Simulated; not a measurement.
**Hg and its substituted relatives**

Level of theory: DFT PBE+D3(BJ), scalar-relativistic, plane waves, PAW. Run with 420 eV cutoff, 15×15×8 k-mesh, Gaussian smearing of 0.10 eV, no spin polarisation.

The relaxed crystal:

```cif
data_structure
_symmetry_space_group_name_H-M 'P6_3/mmc'
_symmetry_Int_Tables_number 194
_cell_length_a 3.3522
_cell_length_b 3.3522
_cell_length_c 5.2862
_cell_angle_alpha 90.000
_cell_angle_beta 90.000
_cell_angle_gamma 120.000
_cell_volume 51.44
loop_
_atom_site_label
_atom_site_type_symbol
_atom_site_symmetry_multiplicity
_atom_site_Wyckoff_symbol
_atom_site_fract_x
_atom_site_fract_y
_atom_site_fract_z
_atom_site_occupancy
Hg1 Hg 2 c 0.66667 0.33333 0.75000 1
```

Each substitution replaces an element on all its sites; cell and atoms are then relaxed within the symmetry of the start. The crystals needn't be the stable forms of their compositions. Mesh and smearing follow each crystal's size and gap, and all runs are without spin polarisation.

Energies of formation count from the elements' standard states in the same functional (gases as molecules, bromine and mercury as crystals, carbon as graphite, phosphorus as black phosphorus), at zero temperature and without zero-point motion.

Spin-orbit coupling is left out, which matters for the bands and energies of heavy elements.

Task: Rank these by volume per atom, smallest first.
A. Cd (Hg→Cd)
B. Zn (Hg→Zn)
C. Au (Hg→Au)
D. Tl (Hg→Tl)
E. Hg (the start)

Result: B (14.34 Å³), C (17.29 Å³), A (21.16 Å³), E (25.72 Å³), D (29.59 Å³).

Task: Rank them by formation energy in this structure, most negative first. Some lie within 10 meV/atom of each other, which is a tie at this accuracy.
A. Hg (the start)
B. Tl (Hg→Tl)
C. Zn (Hg→Zn)
D. Au (Hg→Au)
E. Cd (Hg→Cd)

Result: C (0.000 eV/atom), B (0.000 eV/atom), A (0.001 eV/atom), D (0.011 eV/atom), E (0.011 eV/atom).

Run times: 5 of the runs behind this (PBE+D3(BJ) cell relaxation; inputs of 2 atoms) took 15 s to 1.8 min of wall time each (median 28 s), on one thread of various Arm Neoverse and Intel Xeon processors (where recorded). Some hosts were shared, and the program was a development build.
